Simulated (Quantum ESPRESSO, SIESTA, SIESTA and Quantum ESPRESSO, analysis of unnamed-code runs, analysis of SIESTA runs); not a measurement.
# BP (F-43m):V_P, a ladder of methods on one cell (SIESTA and Quantum ESPRESSO)

Question: at which Fermi levels does V_P in BP (F-43m) change its charge, and how much of the answer depends on the basis and the program? The model is a cell of 54 host atoms with 1 P taken out.

Calculated with SIESTA and Quantum ESPRESSO; SIESTA numerical-orbital DFT, PBEsol, DZP basis, PseudoDojo 0.4.1 potentials converted to PSML; charged supercells in a uniform background, point-charge correction with alignment at far sites.

This is a report of a sequence of runs, with most program output left out.

## Step 1: The starting structure

The cell holds 53 atoms: 27 B and 26 P. Its edges and angles: a = 9.661 Å, b = 9.661 Å, c = 9.661 Å, α = 60.0°, β = 60.0°, γ = 60.0°. It derives from BP (space group F-43m). Nearest the centre at fractional (0.250, 0.583, 0.583): B34 at 1.97 Å, B28 at 1.97 Å, B32 at 1.97 Å, B16 at 1.97 Å, P27 at 3.22 Å, P4 at 3.22 Å, P45 at 3.22 Å, P8 at 3.22 Å.

Structure file:

```xyz
53
Lattice="0.0000 6.8314 6.8314 6.8314 0.0000 6.8314 6.8314 6.8314 0.0000" Properties=species:S:1:pos:R:3 pbc="T T T"
B     0.0000    0.0000    0.0000
P     3.4157    3.4157    3.4157
B     2.2771    2.2771    0.0000
P     5.6928    5.6928    3.4157
B     4.5542    4.5542    0.0000
P     7.9699    7.9699    3.4157
B     2.2771    0.0000    2.2771
P     5.6928    3.4157    5.6928
B     4.5542    2.2771    2.2771
B     6.8313    4.5542    2.2771
P    10.2470    7.9699    5.6928
B     4.5542    0.0000    4.5542
P     7.9699    3.4157    7.9699
B     6.8313    2.2771    4.5542
P    10.2470    5.6928    7.9699
B     9.1085    4.5542    4.5542
P    12.5242    7.9699    7.9699
B     0.0000    2.2771    2.2771
P     3.4157    5.6928    5.6928
B     2.2771    4.5542    2.2771
P     5.6928    7.9699    5.6928
B     4.5542    6.8313    2.2771
P     7.9699   10.2470    5.6928
B     2.2771    2.2771    4.5542
P     5.6928    5.6928    7.9699
B     4.5542    4.5542    4.5542
P     7.9699    7.9699    7.9699
B     6.8313    6.8313    4.5542
P    10.2470   10.2470    7.9699
B     4.5542    2.2771    6.8313
P     7.9699    5.6928   10.2470
B     6.8313    4.5542    6.8313
P    10.2470    7.9699   10.2470
B     9.1084    6.8313    6.8313
P    12.5242   10.2470   10.2470
B     0.0000    4.5542    4.5542
P     3.4157    7.9699    7.9699
B     2.2771    6.8313    4.5542
P     5.6928   10.2470    7.9699
B     4.5542    9.1085    4.5542
P     7.9699   12.5242    7.9699
B     2.2771    4.5542    6.8313
P     5.6928    7.9699   10.2470
B     4.5542    6.8313    6.8313
P     7.9699   10.2470   10.2470
B     6.8313    9.1084    6.8313
P    10.2470   12.5242   10.2470
B     4.5542    4.5542    9.1085
P     7.9699    7.9699   12.5242
B     6.8313    6.8313    9.1084
P    10.2470   10.2470   12.5242
B     9.1084    9.1084    9.1084
P    12.5242   12.5242   12.5242
```

Known beforehand: the electronic dielectric constant, 9.44, and the static one, 9.57, from a response run on this crystal (DFPT, PBEsol, Quantum ESPRESSO) at that run's own cell.

The cell's shortest repeat is 9.7 Å.

The primitive cell was relaxed at this level beforehand, to 23.61 Å³.

The defect-free supercell was relaxed beforehand, from displaced atoms: they ended at most 0.01 Å from the sites they started about, so the symmetric structure holds.

## Step 2: Band edges

Levels are counted from the valence top, which comes from the unit cell, dense mesh; the energy of the host comes from the defect-free supercell at the defects' own k-points, so that the host's part of the sampling error cancels.

The input, host.fdf:

```
SystemName                      BP
SystemLabel                     host
NumberOfSpecies                 2
NumberOfAtoms                   2
%block ChemicalSpeciesLabel
  1    5 B
  2   15 P
%endblock ChemicalSpeciesLabel
LatticeConstant                 1.0 Ang
%block LatticeVectors
    -0.000003000     2.277117000     2.277117000
     2.277117000    -0.000003000     2.277117000
     2.277117000     2.277117000    -0.000003000
%endblock LatticeVectors
AtomicCoordinatesFormat         Fractional
%block AtomicCoordinatesAndAtomicSpecies
    -0.000003733    -0.000003733    -0.000003733  1
     0.750003678     0.750003678     0.750003678  2
%endblock AtomicCoordinatesAndAtomicSpecies
%block kgrid.MonkhorstPack
   12   0   0  0.00
    0  12   0  0.00
    0   0  12  0.00
%endblock kgrid.MonkhorstPack
XC.Functional                   GGA
XC.Authors                      PBEsol
PAO.BasisSize                   DZP
PAO.EnergyShift                 0.005 Ry
Mesh.Cutoff                     300 Ry
OccupationFunction              FD
ElectronicTemperature           0.01 eV
MaxSCFIterations                150
SCF.MustConverge                true
SCF.Mixer.Method                Pulay
SCF.Mixer.Weight                0.2
SCF.Mixer.History               10
SCF.DM.Tolerance                1.0e-4
SCF.H.Tolerance                 1.0e-3 eV
WriteForces                     true
Charge.Mulliken                 end
```

Command:

```console
$ OMP_NUM_THREADS=1 siesta host.fdf > host.out
```

Wall time 21 s (1 MPI rank of Arm Neoverse V2, shared host); peak memory 0.19 GiB.

The gap at this level is 1.15 eV.

Test of the sampling: at one point at (¼, ¼, ¼) the host's energy lies 152 meV an atom above its value on the primitive cell's dense mesh, too far, so all defect runs take a 2×2×2 mesh.

## Step 3: Relaxing each charge state

Each state starts from the atoms near the defect displaced at random, so that no symmetry of the ideal site is imposed. An odd electron count needs spin polarisation, and the total moment is held fixed to keep the state apart from its neighbours in spin. Basis functions without a nucleus stand at the vacant site, for electrons that may collect there. Charge 0 is shown in full.

The input, defect.fdf:

```
SystemName                      B27P26
SystemLabel                     defect
NumberOfSpecies                 3
NumberOfAtoms                   54
%block ChemicalSpeciesLabel
  1    5 B
  2   15 P
  3  -15 P_ghost
%endblock ChemicalSpeciesLabel
LatticeConstant                 1.0 Ang
%block LatticeVectors
    -0.000009000     6.831351000     6.831351000
     6.831351000    -0.000009000     6.831351000
     6.831351000     6.831351000    -0.000009000
%endblock LatticeVectors
AtomicCoordinatesFormat         Fractional
%block AtomicCoordinatesAndAtomicSpecies
    -0.000001244    -0.000001244    -0.000001244  1
     0.250001226     0.250001226     0.250001226  2
    -0.001826887    -0.005113023     0.336948111  1
     0.251180308     0.245305117     0.581633143  2
     0.002617757     0.003170529     0.660616890  1
     0.244900013     0.253014998     0.914857959  2
    -0.004194785     0.332128388     0.005857337  1
     0.245772904     0.588095799     0.247197011  2
    -0.000001244     0.333332089     0.333332089  1
    -0.006099387     0.336540965     0.667132208  1
     0.253730691     0.577291296     0.918306316  2
     0.003847574     0.665093129    -0.005244001  1
     0.247130975     0.921768910     0.251786162  2
    -0.005212181     0.671800153     0.333214832  1
     0.248432993     0.917578107     0.588666881  2
     0.000217350     0.672037808     0.665994878  1
     0.250001226     0.916667893     0.916667893  2
     0.333332089    -0.000001244    -0.000001244  1
     0.583334559     0.250001226     0.250001226  2
     0.333777877     0.003743330     0.327327280  1
     0.581986664     0.256131858     0.582111908  2
     0.333332089    -0.000001244     0.666665422  1
     0.583334559     0.250001226     0.916667893  2
     0.334011777     0.334528586    -0.005935183  1
     0.580425078     0.587550254     0.252986824  2
     0.332799453     0.329644783     0.339365492  1
     0.584919859     0.577729162     0.587748381  2
     0.329135841     0.339203368     0.666036749  1
     0.583334559     0.583334559     0.916667893  2
     0.333332089     0.666665422    -0.000001244  1
     0.583334559     0.916667893     0.250001226  2
     0.331161763     0.664192074     0.331656359  1
     0.583334559     0.916667893     0.583334559  2
     0.332672297     0.665039783     0.672701038  1
     0.583334559     0.916667893     0.916667893  2
     0.666665422    -0.000001244    -0.000001244  1
     0.916667893     0.250001226     0.250001226  2
     0.666665422    -0.000001244     0.333332089  1
     0.916667893     0.250001226     0.583334559  2
     0.666665422    -0.000001244     0.666665422  1
     0.916667893     0.250001226     0.916667893  2
     0.666665422     0.333332089    -0.000001244  1
     0.916667893     0.583334559     0.250001226  2
     0.661003705     0.332546745     0.336314323  1
     0.920043173     0.580424536     0.579003053  2
     0.662263531     0.331071224     0.668141225  1
     0.917661658     0.578003700     0.921553025  2
     0.666665422     0.666665422    -0.000001244  1
     0.916667893     0.916667893     0.250001226  2
     0.664740596     0.669776592     0.337182035  1
     0.921481392     0.918950811     0.579855288  2
     0.666665422     0.666665422     0.666665422  1
     0.916667893     0.916667893     0.916667893  2
     0.250001226     0.583334559     0.583334559  3
%endblock AtomicCoordinatesAndAtomicSpecies
%block kgrid.MonkhorstPack
    2   0   0  0.50
    0   2   0  0.50
    0   0   2  0.50
%endblock kgrid.MonkhorstPack
XC.Functional                   GGA
XC.Authors                      PBEsol
PAO.BasisSize                   DZP
PAO.EnergyShift                 0.005 Ry
Mesh.Cutoff                     300 Ry
Spin                            polarized
%block DM.InitSpin
    16   0.200
    27   0.200
    28   0.200
    32   0.200
    34   0.200
%endblock DM.InitSpin
Spin.Fix                        true
Spin.Total                      1.0
OccupationFunction              FD
ElectronicTemperature           0.01 eV
MaxSCFIterations                150
SCF.MustConverge                true
SCF.Mixer.Method                Pulay
SCF.Mixer.Weight                0.1
SCF.Mixer.History               10
SCF.DM.Tolerance                3.0e-4
SCF.H.Tolerance                 3.0e-3 eV
WriteForces                     true
Charge.Mulliken                 end
SaveRho                         true
SaveElectrostaticPotential      true
Charge.Hirshfeld                end
Charge.Voronoi                  end
MD.TypeOfRun                    Broyden
MD.Steps                        90
MD.MaxForceTol                  0.04 eV/Ang
MD.MaxDispl                     0.15 Ang
WriteCoorStep                   true
AtomCoorFormatOut               Fractional
%block Geometry.Constraints
  atom [54]
%endblock Geometry.Constraints
```

Command:

```console
$ OMP_NUM_THREADS=1 siesta defect.fdf > defect.out
```

Run time: 48 min. Hardware: 1 MPI rank; peak memory 1.3 GiB.

The steps and moves of this run count from the displaced start.

Relaxation path:

```csv
step,energy less that of the first step (eV),largest force (eV/Å)
0,0.0000,2.0734
1,-0.7038,0.8351
2,-0.8783,0.4904
3,-0.9211,0.3921
4,-0.9479,0.2990
5,-0.9697,0.1840
6,-0.9797,0.0747
7,-0.9812,0.0344
```

The atoms that moved most (Å):

```csv
atom,dx,dy,dz,length
B28,-0.088,0.083,-0.075,0.142
B16,0.027,-0.058,-0.100,0.119
B34,0.050,0.042,0.093,0.114
B32,-0.030,-0.042,0.090,0.104
P4,0.062,-0.014,0.037,0.074
P15,-0.053,-0.036,-0.008,0.065
P8,0.004,0.058,-0.019,0.061
P27,0.003,-0.053,0.016,0.055
```

Neighbours of the ideal centre at the end:

```csv
atom,distance (Å)
B28,2.068
B16,2.078
B32,2.079
B34,2.108
P21,3.189
P25,3.193
P6,3.198
P4,3.198
P51,3.201
P8,3.201
P45,3.202
P13,3.202
P47,3.202
P11,3.202
P15,3.204
P27,3.204
```

Energies on the run's own zero. States near gap, by row:

```csv
spin,k,band,energy (eV),filled by count
up,0,102,-6.718,1
up,0,103,-6.616,1
up,0,104,-5.959,1
up,0,105,-5.958,1
up,0,106,-4.47,1
up,0,107,-4.088,0
up,0,108,-4.083,0
up,0,109,-3.771,0
up,0,110,-3.769,0
up,1,102,-6.764,1
up,1,103,-6.473,1
up,1,104,-6.223,1
up,1,105,-6.142,1
up,1,106,-4.962,1
up,1,107,-4.255,0
up,1,108,-4.14,0
up,1,109,-3.909,0
up,1,110,-3.115,0
down,0,101,-6.7,1
down,0,102,-6.623,1
down,0,103,-6.517,1
down,0,104,-5.932,1
down,0,105,-5.931,1
down,0,106,-4.204,0
down,0,107,-3.92,0
down,0,108,-3.918,0
down,0,109,-3.733,0
down,1,101,-6.843,1
down,1,102,-6.75,1
down,1,103,-6.434,1
down,1,104,-6.202,1
down,1,105,-5.881,1
down,1,106,-4.62,0
down,1,107,-3.982,0
down,1,108,-3.875,0
down,1,109,-3.802,0
```

The states that were run, at 2×2×2 shifted by half a step, on 1 MPI rank of Arm Neoverse V2, shared host:

```csv
charge,moment (μB),outcome,structures computed,largest displacement of a host atom from its site (Å),lowest empty less highest filled level (eV),time
+1,0,converged,8,0.16,0.99,25 min
−1,0,converged,8,0.14,0.23,26 min
0,1,converged,8,0.14,-0.15,48 min
+2,1,converged,17,0.26,0.00,1.9 h
+3,0,converged,40,0.35,0.01,2.5 h
```

At charge 0, +2 and +3 filled and empty levels, counted over both spins and all k-points, touch or overlap: the last carrier shares a level or a band, or the held moment keeps an electron of one spin above an empty level of the other.

Against the host's sites the lattice moves most at charge +3 (0.35 Å); the smallest move among the states is 0.14 Å.

## Step 4: Corrections and levels

A charged cell interacts with its images and the background. The point-charge term, screened by the static dielectric constant, takes that out, and the potential far from the defect is aligned with the host's. Chemical potentials: B (alpha-rhombohedral (B12)) and P (black phosphorus), run alike.

By state, in eV; the first energy still holds the atoms taken out or put in:

```csv
charge,moment (μB),"energy over the host, electrons at the valence top",point-charge term,potential shift at far sites,its spread,correction
−1,0,194.907,0.253,0.064,0.076,0.189
0,1,193.973,0.000,-,-,0.000
+1,0,193.333,0.253,-0.055,0.024,0.198
+2,1,193.765,1.010,-0.137,0.008,0.737
+3,0,194.202,2.272,-0.216,0.027,1.623
```

Potentials at atomic sites for charge −1, some of the atoms; distances and the model charge refer to the site on which the defect was built:

```csv
atom,distance from that site (Å),potential less the host's (eV),point-charge model (eV)
B28,2.033,1.044,0.256
P25,3.180,0.041,0.020
P4,3.191,0.030,0.018
P27,3.199,0.000,0.017
B20,3.771,-0.056,-0.037
B14,3.777,-0.061,-0.037
P31,4.550,-0.113,-0.085
B22,4.956,0.081,-0.070
P37,5.568,-0.080,-0.085
P33,5.575,-0.040,-0.085
B42,5.914,-0.099,-0.104
```

Over the charge states the far sites scatter by a standard deviation of up to 0.08 eV about the model once its mean shift is taken off, which is the uncertainty of the alignment.

Limit set by the element alone; other compounds of these elements are not counted. Chemical potentials from the elements' reference states: B 0.00 eV, P -0.93 eV. Formation energies (B-rich), with the Fermi level at the valence top and at the conduction bottom (gap 1.15 eV):

```csv
charge,at valence top (eV),at conduction bottom (eV),correction included (eV)
+3,6.74,10.20,1.62
+2,5.42,7.72,0.74
+1,4.45,5.60,0.20
0,4.89,4.89,0.00
−1,6.01,4.86,0.19
```

Fermi level (eV), lowest formation energy (eV) and a bar from the least value:
```
     0.00       4.45 
     0.10       4.55 #######
     0.21       4.66 ##############
     0.31       4.76 #####################
     0.42       4.87 ############################
     0.52       4.89 ##############################
     0.63       4.89 ##############################
     0.73       4.89 ##############################
     0.84       4.89 ##############################
     0.94       4.89 ##############################
     1.05       4.89 ##############################
     1.15       4.86 ############################
```

Limit set by the element alone; other compounds of these elements are not counted. Chemical potentials from the elements' reference states: P 0.00 eV, B -0.93 eV. Formation energy by charge state (P-rich; gap 1.15 eV):

```csv
charge,at valence top (eV),at conduction bottom (eV),correction included (eV)
+3,7.67,11.12,1.62
+2,6.35,8.65,0.74
+1,5.37,6.53,0.20
0,5.82,5.82,0.00
−1,6.94,5.79,0.19
```

```csv
Fermi level (eV),lowest formation energy (eV)
0.00,5.37
0.10,5.48
0.21,5.58
0.31,5.69
0.42,5.79
0.52,5.82
0.63,5.82
0.73,5.82
0.84,5.82
0.94,5.82
1.05,5.82
1.15,5.79
```

So at this level: (+3/+2) at -1.32 eV (-0.44 without the correction), (+2/+1) at -0.97 eV (-0.43 without the correction), (+1/0) at 0.44 eV (0.64 without the correction) and (0/−1) at 1.12 eV (0.93 without the correction), in a gap of 1.15 eV. (+3/+2) and (+2/+1) lie outside the gap, so the charge beyond is not the lowest at any Fermi level in the gap, within the error of the correction.

## Step 5: SIESTA, PBEsol, DZP, energy shift 0.02 Ry, with orbitals at the vacancy, 2×2×2

The orbitals' energy shift goes from 0.005 to 0.02 Ry on the same structures. A larger shift confines the orbitals more: the run is cheaper, and the tails that carry anions and vacancy electrons are cut.

The input, defect.fdf:

```
SystemName                      B27P26
SystemLabel                     defect
NumberOfSpecies                 3
NumberOfAtoms                   54
%block ChemicalSpeciesLabel
  1    5 B
  2   15 P
  3  -15 P_ghost
%endblock ChemicalSpeciesLabel
LatticeConstant                 1.0 Ang
%block LatticeVectors
    -0.000009000     6.831351000     6.831351000
     6.831351000    -0.000009000     6.831351000
     6.831351000     6.831351000    -0.000009000
%endblock LatticeVectors
AtomicCoordinatesFormat         Fractional
%block AtomicCoordinatesAndAtomicSpecies
    -0.000347003     0.000118058     0.000101663  1
     0.249328372     0.249802363     0.249881703  2
    -0.000560869     0.000246144     0.333760701  1
[... 13 atom lines left out ...]
     0.249898318     0.916590748     0.916438509  2
[... 4 atom lines left out ...]
     0.332238017     0.001375494     0.665801904  1
[... 3 atom lines left out ...]
     0.332001241     0.333852556     0.333580575  1
[... 2 atom lines left out ...]
     0.582800478     0.583473697     0.916887395  2
[... 3 atom lines left out ...]
     0.582869864     0.916858704     0.583694444  2
[... 1 atom line left out ...]
     0.582714258     0.916694022     0.916808055  2
[... 18 atom lines left out ...]
     0.250001226     0.583334559     0.583334559  3
%endblock AtomicCoordinatesAndAtomicSpecies
%block kgrid.MonkhorstPack
    2   0   0  0.50
    0   2   0  0.50
    0   0   2  0.50
%endblock kgrid.MonkhorstPack
XC.Functional                   GGA
XC.Authors                      PBEsol
PAO.BasisSize                   DZP
PAO.EnergyShift                 0.02 Ry
Mesh.Cutoff                     300 Ry
NetCharge                       -1.0
OccupationFunction              FD
ElectronicTemperature           0.01 eV
MaxSCFIterations                150
SCF.MustConverge                true
SCF.Mixer.Method                Pulay
SCF.Mixer.Weight                0.2
SCF.Mixer.History               10
SCF.DM.Tolerance                1.0e-4
SCF.H.Tolerance                 1.0e-3 eV
WriteForces                     true
Charge.Mulliken                 end
SaveRho                         true
SaveElectrostaticPotential      true
Charge.Hirshfeld                end
Charge.Voronoi                  end
```

Run time: 2.3 min. Hardware: 1 MPI rank; peak memory 0.76 GiB.

[end of part 1 of 2]

[Logs are printed without paths, hosts, clocks, repeated set-up lines and the standing remarks that a program may print on its own settings, such as how far it seeks lower states.]

[Hosts, paths, dates, database ids (printed as entryN), source tags and the programs' standing remarks are cut or masked in the printed files.]

[For some hosts the program warned that the k-mesh of the response run may be too coarse for force constants and the static dielectric constant; such warnings are not shown here.]

[Charge tables in the logs are Mulliken or Hirshfeld populations, whose sizes and signs can differ; where basis functions stand at a vacancy, SIESTA counts their charge against the missing atom's valence.]

[In relaxation paths of CP2K, step 0 can be the structure after the first move, since the trajectory file begins there, and the last row can be the final structure solved once more.]

[This study's Quantum ESPRESSO runs used version 7.5.]
